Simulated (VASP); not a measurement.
A run of VASP 6.6.1 is set up as follows.

File INCAR:

```
SYSTEM = TaSe2
PREC = Accurate ; ENCUT = 600
EDIFF = 1E-7 ; ISMEAR = 1
SIGMA = 0.1 ; LREAL = .False.
LASPH = .True. ; NELM = 150
ALGO = Normal ; ISIF = 3
LWAVE = .False. ; LCHARG = .False.
ISPIN = 2 ; MAGMOM = 1 1 0 0 0 0
LORBIT = 11 ; LMAXMIX = 4
GGA = PE ; IVDW = 12
IBRION = 2 ; NSW = 90
EDIFFG = -0.005 ; AMIX = 0.2
BMIX = 1E-4 ; AMIX_MAG = 0.8
BMIX_MAG = 1E-4 ; KPAR = 2
```

KPOINTS

```
regular mesh
0
Gamma
  12 12 3
  0 0 0
```

POSCAR

```
TaSe2                                   
1.0
    3.4283337339      0.0000000001     -0.0000000000
   -1.7141668718      2.9690241090     -0.0000000000
   -0.0000000000     -0.0000000000     12.3592456668
  Ta              Se            
     2     4
Direct
     0.0000000000000000    0.0000000000000000    0.2500000000000000
     1.0000000000000000    0.0000000000000000    0.7500000000000000
     0.3333333300000021    0.6666666699999979    0.3858592571439958
     0.6666666699999979    0.3333333300000021    0.8858592571439962
     0.6666666699999979    0.3333333300000021    0.6141407428560038
     0.3333333300000021    0.6666666699999979    0.1141407428560041
```

Potentials or basis: VASP PAW PBE potentials, release 64 (Ta_pv, Se).

Launch:

```sh
$ cat potpaw_PBE.64/Ta_pv/POTCAR potpaw_PBE.64/Se/POTCAR > POTCAR
$ mpirun -np 2 vasp_std > vasp.out
```

What does it give for the space group after relaxing (to 0.05 Å)?

P6_3/mmc (No. 194).

Predict the relaxed volume.

20.96 Å³/atom.

Predict the net moment.

0.00 μB per cell.

Final structure:
```
Ta Se
1.0
     3.42790    0.00000    0.00000
    -1.71395    2.96865    0.00000
     0.00000    0.00000   12.35697
Ta Se
2 4
Cartesian
  0.0000 0.0000 3.0892
  0.0000 0.0000 9.2677
  0.0000 1.9791 4.7679
  1.7140 0.9895 10.9464
  1.7140 0.9895 7.5891
  0.0000 1.9791 1.4106
```

Caveat: pairwise dispersion overbinds metals, which lowers pressure and volume. Spin-orbit coupling is left out, which matters for the levels of Ta.

Timing: the PBE+D3(BJ) cell relaxation behind this (6 atoms in its input) took 4.6 min of wall time on 2 MPI ranks of Intel Xeon 6975P-C (Granite Rapids). The host was shared, so the time is rough.
